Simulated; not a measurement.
# CsCdCl3: a stretch of c alone

An exercise on one series of results from a longer session: the logs are not shown, and one member is left open.

Program: an electronic-structure code. Level of theory: DFT r2SCAN, scalar-relativistic, plane waves, PAW. These are calculated values, not measurements.

3 further runs of the same task are left out: 3 set aside as unsound or not needed.

**The system as given**

Symmetry: Pm-3m, No. 221, cubic system. Conventional cell: a = 5.257 Å, b = 5.257 Å, c = 5.257 Å, α = 90.00°, β = 90.00°, γ = 90.00°. Around Cs (site symmetry m-3m) lie 12 Cl at 3.72 Å. Around Cd (site symmetry m-3m) lie 6 Cl at 2.63 Å. Cl (site symmetry 4/mmm) has 2 Cd at 2.63 Å and 4 Cs at 3.72 Å in its first shell of neighbours.

Coordinates:

```
Cs Cd Cl
1.0
     5.25730    0.00000    0.00000
     0.00000    5.25730    0.00000
     0.00000    0.00000    5.25730
Cs Cd Cl
1 1 3
Direct
  0.00000 0.00000 0.00000
  0.50000 0.50000 0.50000
  0.00000 0.50000 0.50000
  0.50000 0.00000 0.50000
  0.50000 0.50000 0.00000
```

This cell was relaxed beforehand with the same method: volume 29.06 Å³/atom, gap on the mesh 2.48 eV.

Set-up of the first run:

The input, input.yaml:

```yaml
crystal:
  lattice:
    - [5.2573023083, 0.0, 0.0]
    - [0.0, 5.2573023083, 0.0]
    - [0.0, 0.0, 5.2573023083]
  atoms:
    - { symbol: Cs, position: [0.0, 0.0, 0.0] }
    - { symbol: Cd, position: [0.5, 0.5, 0.5] }
    - { symbol: Cl, position: [0.0, 0.5, 0.5] }
    - { symbol: Cl, position: [0.5, 0.0, 0.5] }
    - { symbol: Cl, position: [0.5, 0.5, 0.0] }
basis:
  ecutwfc: 500
kpoints:
  mp_grid: { grid: [6, 6, 6] }
hamiltonian:
  xc: r2scan
scf:
  occupations: { method: gaussian, width: 0.02 }
output:
  forces: true
  stress: true
  eigenvalues: true
```

Started as:

```bash
$ dft run input.yaml --threads 1 --pin off --max-ram 2560MiB --backend cpu --events-out ev --progress --plain --runs-dir out
```

Among the steps run: The unstrained reference; The gap over the whole zone; At -2.0 %; Seeking the band edges at -2.0 %; At +2.0 %; Band edges over the zone at +2.0 %; Strain -4.0 %; Band edges over the zone at -4.0 %; The cell strained by +4.0 %; Seeking the band edges at +4.0 %; At -6.0 %; The gap over the whole zone at -6.0 %; Strain +6.0 %; Seeking the band edges at +6.0 %.

One of the session's tables, all rows but one given; the rest of the session is left out.

Lengths are those of the vectors of the cell that was run; stresses in GPa:

| strain (%) | ΔE (meV/atom) | c (Å) |
| --- | --- | --- |
| -6.0 | 26.0 | 4.942 |
| -4.0 | 10.7 | 5.047 |
| -2.0 | 2.5 | 5.152 |
| +0.0 | 0.0 | 5.257 |
| +2.0 | 2.1 | 5.362 |
| +4.0 | ? | ? |
| +6.0 | 16.6 | 5.573 |

**Question.** Estimate the row for strain (%) = +4.0.

Worked estimate for «ΔE (meV/atom)». A straight line through the neighbours (2.0, 2.1) and (6.0, 16.6) gives 2.1 + (16.6 − 2.1) × (4.0 − 2.0) / (6.0 − 2.0) = 9.4; a parabola fitted to 3 rows on both sides gives 7.6.

As computed: ΔE (meV/atom): 7.9; c (Å): 5.468. In «ΔE (meV/atom)» the line misses by +1.5 and the parabola by -0.3.

ΔE is over the unstrained cell. Stress in GPa, positive in compression, on the Cartesian axes of the input.

Time and hardware: 15 timed runs behind this (inputs of 5 atoms) needed 14 to 64 s of wall time each (median 33 s), on one thread of Arm Neoverse V1. Of these: r2SCAN single point (7 runs), 14 to 34 s each; r2SCAN cell relaxation, 33 s. Each time covers all that its run computed. The hosts were shared, and the program was a development build.
